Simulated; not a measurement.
GaFe3 (Pm-3m); total moment held at 9.15 μB.

```
CELL_PARAMETERS angstrom
3.70100 0.00000 0.00000
0.00000 3.70100 0.00000
0.00000 0.00000 3.70100
ATOMIC_POSITIONS crystal
Ga 0.00000 0.00000 0.00000
Fe 0.00000 0.50000 0.50000
Fe 0.50000 0.00000 0.50000
Fe 0.50000 0.50000 0.00000
```

Geometry: a structure as deposited in COD; nothing is relaxed.

Settings: PBE, 9×9×9 k mesh, Fermi–Dirac smearing of 0.03 eV. LAPW is all-electron LAPW. Site moments are integrated in spheres about the atoms. Start moments (μB): Fe2 3.05, Fe3 3.05, Fe4 3.05.

The self-consistent cycle went as follows.

```csv
iteration,Harris–Foulkes energy less the last (meV),density residual (eV),M (μB),∫|m| (μB)
1,-117.092,4.3e-01,9.1500,9.1594
2,20.772,2.1e-01,9.1500,9.1661
3,-14.855,8.0e-02,9.1500,9.1801
4,-4.535,4.6e-03,9.1500,9.2066
5,-3.123,6.1e-03,9.1500,9.2004
6,-0.581,2.0e-03,9.1500,9.2047
7,-0.039,1.2e-04,9.1500,9.2057
8,0.000,4.9e-07,9.1500,9.2055
9,0.000,1.5e-07,9.1500,9.2054
10,0.000,6.7e-08,9.1500,9.2054
```

Site moments (μB): Ga1 0.02, Fe2 3.02, Fe3 3.02, Fe4 3.02. Cell moment 9.15 μB.

The runs typed with the search for lower states off end where their start leads. These are results for the start and cell typed. The real compound can order otherwise, in a larger cell, or not at all, since semilocal functionals without spin fluctuations often overstate magnetism; near a collapse of the moment, mesh and smearing move it by tens of per cent.

Run time: the run behind this (4 atoms in its input) took 25 s of wall time on 2 threads of Arm Neoverse V2, with a peak memory of 0.68 GiB. Command: `dft run input.yaml --threads 2 --pin off --max-ram 6144MiB --backend cpu --events-out ev --progress --plain --runs-dir out`. The host was shared, and the program was a development build.
